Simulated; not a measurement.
**SnP: levels with and without spin–orbit coupling**

```
Sn P
1.0
    -1.91550    1.91550    2.98150
     1.91550   -1.91550    2.98150
     1.91550    1.91550   -2.98150
Sn P
1 1
Direct
  0.00000 0.00000 0.00000
  0.42800 0.42800 0.00000
```

Atom numbers follow the list: Sn1, P2.

The conventional cell has a = 3.831 Å, b = 3.831 Å, c = 5.963 Å, α = 90.00°, β = 90.00°, γ = 90.00°. Sn (atom 1) is surrounded by 5 P at 2.55 to 2.74 Å. Around P (atom 2) lie 5 Sn at 2.55 to 2.74 Å.

The cell is COD entry 4343767, as deposited and not checked against the literature; nothing was relaxed.

Methods: DFT, PBE, all-electron LAPW, scalar-relativistic; DFT, PBE, all-electron LAPW, Dirac equation with spin-orbit coupling.

Sampling and basis: a Γ-centred 13×13×13 k mesh, Fermi–Dirac smearing of 0.05 eV, basis error target 0.5 meV/atom, no spin polarisation.

Levels between -8 and 2 eV, each run counted from its own valence-band top where it has a gap, else its Fermi level. Scalar levels are listed once for both spins; with the coupling every spinor state is counted. Levels near the edges of the range can cross them.

**Question.** At Γ (0.000, 0.000, 0.000) the scalar-relativistic levels are -1.81, -1.47 (×2), -1.14. What are they with spin–orbit coupling?

**Answer.** -1.81 (×2), -1.57 (×2), -1.40 (×2), -1.12 (×2).

**Question.** At S (0.353, 0.647, -0.353) the scalar-relativistic levels are -7.86, -5.29, -2.34, -0.42. What are they with spin–orbit coupling?

**Answer.** -7.86 (×2), -5.34, -5.24, -2.35, -2.35, -0.46, -0.39.

**Question.** At P (0.250, 0.250, 0.250) the scalar-relativistic levels are -6.56, -5.20 (×2), -0.45. What are they with spin–orbit coupling?

**Answer.** -6.55 (×2), -5.27 (×2), -5.14 (×2), -0.45 (×2).

Of two timed runs behind this (inputs of 2 atoms), the shorter took 76 s of wall time and the longer 7.7 min, on one thread of Arm Neoverse V1 or Arm Neoverse V2. Launch command: `dft run input.yaml --threads 1 --pin off --max-ram 2048MiB --backend cpu --events-out ev --progress --plain --runs-dir out`. The hosts were shared with other jobs. The program was a development build.
